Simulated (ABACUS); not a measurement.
# In (Im-3m) in ABACUS: further runs

Runs on In. Level: PBE. Tasks: equation of state.

All numbers are computed with ABACUS 3.10.1; they aren't measurements. Logs are shortened: lines on timing, memory, paths and dates and some standing lists are left out, and cuts for length are marked.

## 1. Starting point

Symmetry: Im-3m, No. 229, cubic system. Conventional cell: a = 3.765 Å, b = 3.765 Å, c = 3.765 Å, α = 90.00°, β = 90.00°, γ = 90.00°. In (site symmetry m-3m) has 8 In at 3.26 Å as nearest neighbours.

This isn't the form of In at room conditions, which is tetragonal.

## 2. Equation of state, PBE, 25.08 Å³/atom (volume scaled by 0.94)

INPUT

```
INPUT_PARAMETERS
suffix              In
calculation         scf
basis_type          lcao
pseudo_dir          ./
orbital_dir         ./
symmetry            1
dft_functional      pbe
ecutwfc             100
pseudo_rcut         10
nspin               1
nbands              9
ks_solver           genelpa
smearing_method     fd
smearing_sigma      0.00367493
scf_thr             1e-07
scf_nmax            100
mixing_type         broyden
mixing_beta         0.7
cal_force           1
cal_stress          1
out_mul             1
```

STRU

```
ATOMIC_SPECIES
In 114.8180 In.upf

NUMERICAL_ORBITAL
In_confined-atom_8au_1s1p1d.orb

LATTICE_CONSTANT
1.8897261246

LATTICE_VECTORS
-1.8440955744 1.8440955744 1.8440955744
1.8440955744 -1.8440955744 1.8440955744
1.8440955744 1.8440955744 -1.8440955744

ATOMIC_POSITIONS
Direct

In
0.0
1
0.0000000000 0.0000000000 0.0000000000 1 1 1
```

KPT

```
K_POINTS
0
Gamma
10 10 10 0 0 0
```

Potentials or basis: PseudoDojo NC SR 0.4.1 PBE standard, SZ LCAO (the cutoffs set its grid).

Launch:

```sh
OMP_NUM_THREADS=1 mpirun -np 4 abacus > log
```

running log:

```text
ABACUS v3.10.1

               Atomic-orbital Based Ab-initio Computation at UStc

 ------------------------------------------------------------------------------------

 READING GENERAL INFORMATION
                           global_out_dir = OUT.In/
                           global_in_card = INPUT
                               pseudo_dir = ./
                              orbital_dir = ./
                                    DSIZE = 4
                                    GSIZE = 1

 READING UNITCELL INFORMATION
                                    ntype = 1
                  lattice constant (Bohr) = 1.88973
              lattice constant (Angstrom) = 1

 READING ATOM TYPE 1
                               atom label = In
                      L=0, number of zeta = 1
                      L=1, number of zeta = 1
                      L=2, number of zeta = 1
             number of atom for this type = 1

                        TOTAL ATOM NUMBER = 1
DIRECT COORDINATES
    atom                   x                   y                   z     mag                  vx                  vy                  vz
taud_In1            0.0000000000        0.0000000000        0.0000000000  0.0000        0.0000000000        0.0000000000        0.0000000000

                          Volume (Bohr^3) = 169.28
                             Volume (A^3) = 25.0847

 Lattice vectors: (Cartesian coordinate: in unit of a_0)
              -1.8441             +1.8441             +1.8441
              +1.8441             -1.8441             +1.8441
              +1.8441             +1.8441             -1.8441
 Reciprocal vectors: (Cartesian coordinate: in unit of 2 pi/a_0)
                   +0           +0.271136           +0.271136
            +0.271136                  +0           +0.271136
            +0.271136           +0.271136                  +0
 The esolver type has been set to : ksdft_lcao

                PAO radial cut off (Bohr) = 10

 Read in pseudopotential file is In.upf
                     pseudopotential type = NC
          exchange-correlation functional = PBE
                 nonlocal core correction = 1
                        valence electrons = 13
                                     lmax = 2
                           number of zeta = 3
                     number of projectors = 6
                           L of projector = 0
                           L of projector = 0
                           L of projector = 1
                           L of projector = 1
                           L of projector = 2
                           L of projector = 2
     initial pseudo atomic orbital number = 9

 SETUP THE ELECTRONS NUMBER
            electron number of element In = 13
      total electron number of element In = 13
            AUTOSET number of electrons:  = 13
                           occupied bands = 7
                                   NLOCAL = 9
                                   NBANDS = 9
                                   NBANDS = 9
                                   NLOCAL = 9

%%%%%%%%%%%%%%%%%%%%%%%%%%%%%%%%%%%%%%%%%%%%%%%%%%%%%%%%%%%%%%%%%%%%%%%%%%%%%%%%%%%%%%%%%%%%%%%%%%%%%%%%%%
 Warning: the number of valence electrons in pseudopotential > 3 for In: [Kr] 4d10 5s2 5p1
 Pseudopotentials with additional electrons can yield (more) accurate outcomes, but may be less efficient.
 If you're confident that your chosen pseudopotential is appropriate, you can safely ignore this warning.
%%%%%%%%%%%%%%%%%%%%%%%%%%%%%%%%%%%%%%%%%%%%%%%%%%%%%%%%%%%%%%%%%%%%%%%%%%%%%%%%%%%%%%%%%%%%%%%%%%%%%%%%%%

 SETUP THE PLANE WAVE BASIS
 energy cutoff for charge/potential (unit:Ry) = 400
            fft grid for charge/potential = [ 40, 40, 40 ]
                        fft grid division = [ 5, 5, 5 ]
        big fft grid for charge/potential = [ 8, 8, 8 ]
                                     nbxx = 128
                                     nrxx = 16000

 SETUP PLANE WAVES FOR CHARGE/POTENTIAL
                    number of plane waves = 22879
                         number of sticks = 1105

 PARALLEL PW FOR CHARGE/POTENTIAL
     PROC   COLUMNS(POT)             PW
        1            276           5720
        2            277           5720
        3            276           5720
        4            276           5719
 --------------- sum -------------------
        4           1105          22879
                            number of |g| = 224
                                  max |g| = 36.1691
                                  min |g| = 0.294058

----------- Double Check Mixing Parameters Begin ------------
mixing_type: broyden
mixing_beta: 0.7
mixing_gg0: 1
[... 41 lines left out ...]
                       right hand lattice = 1
(for k-lattice: )
                             BRAVAIS TYPE = 3
                     BRAVAIS LATTICE NAME = 03. Cubic F (face-centered)
                                    ibrav = 3
                       right hand lattice = 1
                        ROTATION MATRICES = 48
                               nkstot_ibz = 47
K-POINTS REDUCTION ACCORDING TO SYMMETRY
     IBZ    DIRECT_X    DIRECT_Y    DIRECT_Z  WEIGHT  ibz2bz
       1  0.00000000  0.00000000  0.00000000  0.0010       0
       2 -0.10000000  0.10000000  0.00000000  0.0120       1
       3 -0.20000000  0.20000000  0.00000000  0.0120       2
       4 -0.30000000  0.30000000  0.00000000  0.0120       3
       5 -0.40000000  0.40000000  0.00000000  0.0120       4
       6  0.50000000  0.50000000  0.00000000  0.0060       5
[... 22 lines left out ...]
      29  0.50000000  0.40000000  0.20000000  0.0480     156
      30  0.50000000  0.30000000  0.30000000  0.0240     157
[... 17 further k points ...]

                               nkstot now = 47
[... K-POINTS DIRECT COORDINATES: 47 rows ...]

           k-point number in this process = 47
       minimum distributed K point number = 47
[... stars of the k points ...]

[... K-POINTS CARTESIAN COORDINATES: 47 rows ...]

[... K-POINTS DIRECT COORDINATES: 47 rows ...]

 SETUP PLANE WAVES FOR WAVE FUNCTIONS
     energy cutoff for wavefunc (unit:Ry) = 100
              fft grid for wave functions = [ 40, 40, 40 ]
                    number of plane waves = 4417
                         number of sticks = 367

 PARALLEL PW FOR WAVE FUNCTIONS
     PROC   COLUMNS(POT)             PW
        1             92           1105
        2             91           1104
        3             92           1104
        4             92           1104
 --------------- sum -------------------
        4            367           4417

 SET NONLOCAL PSEUDOPOTENTIAL PROJECTORS
 max number of nonlocal projetors among all species is 6

 -------------------------------------------
 SELF-CONSISTENT
 -------------------------------------------

 SETUP SEARCHING RADIUS FOR PROGRAM TO SEARCH ADJACENT ATOMS
                  longest orb rcut (Bohr) = 8
   longest nonlocal projector rcut (Bohr) = 2.42
                     search radius (Bohr) = 20.8
              searching radius is (Bohr)) = 20.8
         searching radius unit is (Bohr)) = 1.89
                         PeriodicBoundary = 1
                        Radius(unit:lat0) = 11
                                   glayer = [ 6, 6, 6 ]
                             glayer_minus = [ 5, 5, 5 ]

Find the coordinate range of the input atom(unit:lat0).
                                  min_tau = [ -27.7, -27.7, -27.7 ]
                                  max_tau = [ 27.7, 27.7, 27.7 ]
                                BoxNumber = [ 11, 11, 11 ]

 SETUP EXTENDED REAL SPACE GRID FOR GRID INTEGRATION
                          real space grid = [ 40, 40, 40 ]
                 big cell numbers in grid = [ 8, 8, 8 ]
             meshcell numbers in big cell = [ 5, 5, 5 ]
                        extended fft grid = [ 13, 13, 13 ]
                dimension of extened grid = [ 35, 35, 35 ]
                            UnitCellTotal = 125
              Atom number in sub-FFT-grid = 1
    Local orbitals number in sub-FFT-grid = 9
                                ParaV.nnr = 3725
                                 init_chg = atomic

 LCAO ALGORITHM --------------- ION=   1  ELEC=   1--------------------------------

 Density error is 0.0108033356599
----------------------------------------------------------
     Energy           Rydberg                 eV
----------------------------------------------------------
 E_KohnSham     -132.8838153833      -1807.9770611930
 E_Harris       -133.1061041637      -1811.0014552085
 E_Fermi        0.8343496728         11.3519096747
----------------------------------------------------------
[... 47 lines left out ...]
 Density error is 1.36917394974e-08
----------------------------------------------------------
     Energy           Rydberg                 eV
----------------------------------------------------------
 E_KohnSham     -132.8837765480      -1807.9765328112
 E_KS(sigma->0) -132.8836548320      -1807.9748767806
 E_Harris       -132.8837766063      -1807.9765336047
 E_band         -0.6919845033        -9.4149321723
 E_one_elec     -31.5284956113       -428.9671896816
 E_Hartree      27.0293118134        367.7526536814
 E_xc           -40.1405228474       -546.1398314236
 E_Ewald        -88.2438264708       -1200.6188533263
 E_entropy(-TS) -0.0002434319        -0.0033120610
 E_descf        0.0000000000         0.0000000000
 E_exx          0.0000000000         0.0000000000
 E_Fermi        0.8299039389         11.2914223619
----------------------------------------------------------

 charge density convergence is achieved
 final etot is -1807.9765328 eV
 EFERMI = 11.291422362 eV

 STATE ENERGY(eV) AND OCCUPATIONS    NSPIN == 1
 1/47 kpoint (Cartesian) = 0.0000 0.0000 0.0000 (732 pws)
       1       -3.31709     0.00200000
       2       -3.31709     0.00200000
       3       -3.31709     0.00200000
       4       -3.00431     0.00200000
       5       -3.00431     0.00200000
       6        1.43062     0.00200000
       7        23.3522        0.00000
       8        23.3522        0.00000
       9        23.3522        0.00000
[... 45 lines left out ...]
 6/47 kpoint (Cartesian) = 0.13557 0.13557 0.27114 (703 pws)
       1       -3.44255      0.0120000
       2       -3.37563      0.0120000
       3       -3.02203      0.0120000
       4       -3.00533      0.0120000
       5       -2.81061      0.0120000
       6        7.42784      0.0120000
       7        7.82785      0.0120000
       8        17.7234    1.62762e-58
       9        19.9785    4.20522e-78

[... levels at 41 further k points ...]

 correction force for each atom along direction 1 is -1.38204e-14
 correction force for each atom along direction 2 is 2.70716e-14
 correction force for each atom along direction 3 is 6.30702e-16
------------------------------------------------------------------------------------------
 TOTAL-FORCE (eV/Angstrom)
------------------------------------------------------------------------------------------
                       In1         0.0000000000         0.0000000000         0.0000000000
------------------------------------------------------------------------------------------

----------------------------------------------------------------
 TOTAL-STRESS (KBAR)
----------------------------------------------------------------
        93.3749413935        -0.0000000000        -0.0000000000
        -0.0000000000        93.3749413935         0.0000000000
         0.0000000000         0.0000000000        93.3749413935
----------------------------------------------------------------
 TOTAL-PRESSURE: 93.374941 KBAR

 --------------------------------------------
 !FINAL_ETOT_IS -1807.9765328111623148 eV
 --------------------------------------------
```

It took 3.7 s on 4 MPI ranks of Intel Xeon at 2.50GHz (Skylake/Cascade Lake), shared host; peak memory 0.4 GiB.

These settings aren't checked as converged: the numbers below hold their error.

What came out:

* Free energy: -1807.9765 eV
* Pressure: 9.3 GPa
* Band gap on the k mesh: none (metal or under the smearing width)

Caveat: the atomic orbitals were generated for these runs and aren't a published set; the basis of atomic orbitals isn't converged, which shifts pressures, moduli and gaps.

## 3. Equation of state, PBE, 25.62 Å³/atom (volume scaled by 0.96)

INPUT is that of step 2.

STRU

```
ATOMIC_SPECIES
In 114.8180 In.upf

NUMERICAL_ORBITAL
In_confined-atom_8au_1s1p1d.orb

LATTICE_CONSTANT
1.8897261246

LATTICE_VECTORS
-1.8570825908 1.8570825908 1.8570825908
1.8570825908 -1.8570825908 1.8570825908
1.8570825908 1.8570825908 -1.8570825908

ATOMIC_POSITIONS
Direct

In
0.0
1
0.0000000000 0.0000000000 0.0000000000 1 1 1
```

KPT is that of step 2.

Potentials or basis: PseudoDojo NC SR 0.4.1 PBE standard, SZ LCAO (the cutoffs set its grid).

Launch:

```sh
OMP_NUM_THREADS=1 mpirun -np 4 abacus > log
```

Wall time 3.9 s (4 MPI ranks of Intel Xeon at 2.50GHz (Skylake/Cascade Lake), shared host); peak memory 0.4 GiB.

These settings aren't checked as converged: the numbers below hold their error.

What came out:

| Property | Result |
| --- | --- |
| Free energy | -1808.0051 eV |
| Pressure | 7.8 GPa |
| Band gap on the k mesh | none (metal or under the smearing width) |

Caveat: the atomic orbitals were generated for these runs and aren't a published set; the basis of atomic orbitals isn't converged, which shifts pressures, moduli and gaps.

## 4. Equation of state, PBE, 26.15 Å³/atom (volume scaled by 0.98)

INPUT is that of step 3.

STRU

```
ATOMIC_SPECIES
In 114.8180 In.upf

NUMERICAL_ORBITAL
In_confined-atom_8au_1s1p1d.orb

LATTICE_CONSTANT
1.8897261246

LATTICE_VECTORS
-1.8698904617 1.8698904617 1.8698904617
1.8698904617 -1.8698904617 1.8698904617
1.8698904617 1.8698904617 -1.8698904617

ATOMIC_POSITIONS
Direct

In
0.0
1
0.0000000000 0.0000000000 0.0000000000 1 1 1
```

KPT is that of step 3.

Launch:

```sh
OMP_NUM_THREADS=1 mpirun -np 4 abacus > log
```

It took 3.8 s on 4 MPI ranks of Intel Xeon at 2.50GHz (Skylake/Cascade Lake), shared host; peak memory 0.4 GiB.

These settings aren't checked as converged: the numbers below hold their error.

Results:

```
Free energy            : -1808.0286 eV
Pressure               : 6.4 GPa
Band gap on the k mesh : none (metal or under the smearing width)
```

Caveat: the atomic orbitals were generated for these runs and aren't a published set; the basis of atomic orbitals isn't converged, which shifts pressures, moduli and gaps.

## 5. Equation of state, PBE, 26.69 Å³/atom

INPUT is that of step 4.

STRU

```
ATOMIC_SPECIES
In 114.8180 In.upf

NUMERICAL_ORBITAL
In_confined-atom_8au_1s1p1d.orb

LATTICE_CONSTANT
1.8897261246

LATTICE_VECTORS
-1.8825252400 1.8825252400 1.8825252400
1.8825252400 -1.8825252400 1.8825252400
1.8825252400 1.8825252400 -1.8825252400

ATOMIC_POSITIONS
Direct

In
0.0
1
0.0000000000 0.0000000000 0.0000000000 1 1 1
```

KPT is that of step 4.

Launch:

```sh
OMP_NUM_THREADS=1 mpirun -np 4 abacus > log
```

It took 4 s on 4 MPI ranks of Intel Xeon at 2.50GHz (Skylake/Cascade Lake), shared host; peak memory 0.4 GiB.

The run converged, but some of its settings lie outside the range that counts as converged, so its numbers aren't taken as properties of the crystal.

Results:

```
Free energy            : -1808.0478 eV
Pressure               : 5.2 GPa
Band gap on the k mesh : none (metal or under the smearing width)
```

Caveat: the atomic orbitals were generated for these runs and aren't a published set; the basis of atomic orbitals isn't converged, which shifts pressures, moduli and gaps.

## 6. Equation of state, PBE, 27.22 Å³/atom (volume scaled by 1.02)

INPUT is that of step 5.

STRU

```
ATOMIC_SPECIES
In 114.8180 In.upf

NUMERICAL_ORBITAL
In_confined-atom_8au_1s1p1d.orb

LATTICE_CONSTANT
1.8897261246

LATTICE_VECTORS
-1.8949926579 1.8949926579 1.8949926579
1.8949926579 -1.8949926579 1.8949926579
1.8949926579 1.8949926579 -1.8949926579

ATOMIC_POSITIONS
Direct

In
0.0
1
0.0000000000 0.0000000000 0.0000000000 1 1 1
```

KPT is that of step 5.

Potentials or basis: PseudoDojo NC SR 0.4.1 PBE standard, SZ LCAO (the cutoffs set its grid).

Launch:

```sh
OMP_NUM_THREADS=1 mpirun -np 4 abacus > log
```

Wall time 3.8 s (4 MPI ranks of Intel Xeon at 2.50GHz (Skylake/Cascade Lake), shared host); peak memory 0.4 GiB.

The run converged, but some of its settings lie outside the range that counts as converged, so its numbers aren't taken as properties of the crystal.

Results:

```yaml
Free_energy: -1808.0634 eV
Pressure: 4.1 GPa
Band_gap_on_the_k_mesh: none (metal or under the smearing width)
```

Caveat: the atomic orbitals were generated for these runs and aren't a published set; the basis of atomic orbitals isn't converged, which shifts pressures, moduli and gaps.

## 7. Equation of state, PBE, 27.75 Å³/atom (volume scaled by 1.04)

INPUT is that of step 6.

STRU

```
ATOMIC_SPECIES
In 114.8180 In.upf

NUMERICAL_ORBITAL
In_confined-atom_8au_1s1p1d.orb

LATTICE_CONSTANT
1.8897261246

LATTICE_VECTORS
-1.9072981498 1.9072981498 1.9072981498
1.9072981498 -1.9072981498 1.9072981498
1.9072981498 1.9072981498 -1.9072981498

ATOMIC_POSITIONS
Direct

In
0.0
1
0.0000000000 0.0000000000 0.0000000000 1 1 1
```

KPT is that of step 6.

Launch:

```sh
OMP_NUM_THREADS=1 mpirun -np 4 abacus > log
```

Wall time 3.9 s (4 MPI ranks of Intel Xeon at 2.50GHz (Skylake/Cascade Lake), shared host); peak memory 0.4 GiB.

The run converged, but some of its settings lie outside the range that counts as converged, so its numbers aren't taken as properties of the crystal.

What came out:

```yaml
Free_energy: -1808.0755 eV
Pressure: 3.2 GPa
Band_gap_on_the_k_mesh: none (metal or under the smearing width)
```

Caveat: the atomic orbitals were generated for these runs and aren't a published set; the basis of atomic orbitals isn't converged, which shifts pressures, moduli and gaps.

## 8. Equation of state, PBE, 28.29 Å³/atom (volume scaled by 1.06)

INPUT is that of step 7.

STRU

```
ATOMIC_SPECIES
In 114.8180 In.upf

NUMERICAL_ORBITAL
In_confined-atom_8au_1s1p1d.orb

LATTICE_CONSTANT
1.8897261246

LATTICE_VECTORS
-1.9194468732 1.9194468732 1.9194468732
1.9194468732 -1.9194468732 1.9194468732
1.9194468732 1.9194468732 -1.9194468732

ATOMIC_POSITIONS
Direct

In
0.0
1
0.0000000000 0.0000000000 0.0000000000 1 1 1
```

KPT is that of step 7.

Launch:

```sh
OMP_NUM_THREADS=1 mpirun -np 4 abacus > log
```

Run time: 3.5 s. Hardware: 4 MPI ranks of Intel Xeon at 2.50GHz (Skylake/Cascade Lake), shared host; peak memory 0.4 GiB.

These settings aren't checked as converged: the numbers below hold their error.

Results:

* Free energy: -1808.0845 eV
* Pressure: 2.3 GPa
* Band gap on the k mesh: none (metal or under the smearing width)

Caveat: the atomic orbitals were generated for these runs and aren't a published set; the basis of atomic orbitals isn't converged, which shifts pressures, moduli and gaps.

## 9. Equation of state, PBE

Potentials or basis: PseudoDojo NC SR 0.4.1 PBE standard, SZ LCAO (the cutoffs set its grid).

This step only gathers the single runs of the series.

These settings aren't checked as converged: the numbers below hold their error.

What came out:

| Quantity | Value |
| --- | --- |
| Equilibrium volume | 30.18 Å³/atom (rough: see the caveat) |
| Bulk modulus | 29 GPa (rough) |

Caveat: the atomic orbitals were generated for these runs and aren't a published set; the minimum lies near or beyond the end of the volumes run; the basis of atomic orbitals isn't converged, which shifts pressures, moduli and gaps.
